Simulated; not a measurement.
Crystal: CuI.

```
I Cu
1.0
     4.31000    0.00000    0.00000
    -2.15500    3.73257    0.00000
     0.00000    0.00000    7.09000
I Cu
2 2
Direct
  0.66667 0.33333 0.88500
  0.33333 0.66667 0.38500
  0.66667 0.33333 0.50000
  0.33333 0.66667 0.00000
```

Measurements of this composition are mostly on another form, of space group No. 216.

Base run:

* Program: an electronic-structure code
* Functional: r2SCAN
* Potentials or basis: all-electron LAPW, scalar-relativistic
* Cutoff: 263 eV (chosen from the basis error)
* Basis error allowed: 0.002 eV/atom
* k mesh: 7 × 7 × 4
* Occupations: fermi-dirac, width 0.05 eV
* Spin: no spin polarisation

Its results: band gap on the k mesh 1.59 eV, direct; pressure -1.6 GPa; largest force 0.141 eV/Å.

Question: After a change of settings the same cell gave: band gap on the k mesh 0.92 eV, direct; pressure -5.0 GPa; largest force 0.109 eV/Å. Which change was it?
A. functional from r2SCAN to PBE; basis error allowed from 0.002 eV/atom to 0.001 eV/atom
B. functional from r2SCAN to PBEsol
C. functional from r2SCAN to LDA

Answer: C.

r2SCAN gives the wider gap, since meta-GGAs in the generalised Kohn-Sham scheme recover part of the derivative discontinuity.

Caveats: spin-orbit coupling is left out, which moves the levels of the heavy elements.

Wall times with 4 atoms in the input: LDA band structure, 54 s; PBEsol band structure, 55 s; r2SCAN band structure, 57 s; PBE single point, 57 s. They ran on 2 threads of Arm Neoverse V1. The times give a sense of scale, and aren't a controlled comparison. The hosts were shared, so the times are rough. The program was a development build.
